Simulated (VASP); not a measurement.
## Al2O3: optical spectrum with PBEsol

Crystal: Al2O3.

```
CELL_PARAMETERS angstrom
2.39880 1.38495 4.46271
-2.39880 1.38495 4.46271
0.00000 -2.76990 4.46271
ATOMIC_POSITIONS crystal
Al 0.69320 0.69320 0.69320
Al 0.30680 0.30680 0.30680
Al 0.50000 0.50000 0.50000
Al 0.00000 0.00000 0.00000
O 0.10797 0.39604 0.72036
O 0.27964 0.89203 0.60396
O 0.60396 0.27964 0.89203
O 0.39604 0.72036 0.10797
O 0.72036 0.10797 0.39604
O 0.89203 0.60396 0.27964
```

Measurements of this composition are mostly on another form, of space group No. 167.

```
Program                : VASP 6.6.1
Task                   : optical spectrum
Functional             : PBEsol
Potentials or basis    : VASP PAW PBE potentials, release 64 (Al, O)
Cutoff                 : 520 eV
k mesh                 : 5 × 5 × 5
Occupations            : gaussian, width 0.02 eV
Spin                   : no spin polarisation
Further INCAR settings : ALGO = Normal; EDIFF = 1e-07; NBANDS = 56
```

```
Pressure               : 3.0 GPa
Largest force          : 0.157 eV/Å
Band gap on the k mesh : 5.97 eV, indirect (least direct gap 5.99 eV)
```

Forces in eV/Å, atoms in the order of the input:
```
Al   0.000  0.000  0.022
Al   0.000  0.000 -0.022
Al   0.000  0.000  0.000
Al   0.000  0.000  0.000
O    0.066 -0.033  0.139
O    0.004 -0.074 -0.139
O    0.061  0.041 -0.139
O   -0.061 -0.041  0.139
O   -0.004  0.074  0.139
O   -0.066  0.033 -0.139
```

Stress tensor (GPa, compression positive):
```
2.99 0.00 0.00
0.00 2.99 0.00
0.00 0.00 2.87
```

Levels at points of the mesh, in eV from the valence-band top:
```csv
k point,band 21,band 22,band 23,band 24,band 25,band 26,band 27,band 28
"(0.00, 0.00, 0.00)",-0.78,-0.05,-0.02,-0.02,5.97,8.87,10.81,11.57
```

Dielectric function (mean over the directions given):
```
energy (eV)  real part  imaginary part
       0.32       3.15            0.00
       0.97       3.16            0.00
       1.62       3.19            0.01
       2.35       3.24            0.01
       3.00       3.30            0.01
       3.65       3.38            0.02
       4.38       3.51            0.02
       5.03       3.69            0.03
       5.68       3.99            0.08
       6.41       4.38            0.21
       7.06       4.16            1.00
       7.71       4.86            0.97
       8.44       4.67            1.73
       9.09       5.49            1.58
       9.74       5.26            3.21
      10.47       4.32            4.03
      11.12       3.51            4.25
      11.77       2.84            4.56
      12.50       2.03            4.87
      13.15       1.58            3.90
      13.80       1.24            3.74
      14.53       1.21            3.70
      15.18       1.09            4.00
      15.83       0.15            3.92
      16.56      -0.36            3.57
      17.21      -0.92            3.18
      17.86      -1.03            2.86
      18.59      -1.42            2.27
      19.24      -1.31            1.65
      19.97      -1.12            1.14
```

Run time: 75 s on 1 thread of Intel(R) Xeon(R) 6975P-C (Granite Rapids), with other jobs on the host, peak memory 0.35 GiB.

Caveat: spectra need much finer meshes, so this one isn't converged; independent-particle spectra lack excitons; the PAW data sets were made with another functional, which shifts forces and pressure a little; an odd mesh through Γ misses points on the zone boundary, where band edges often lie.
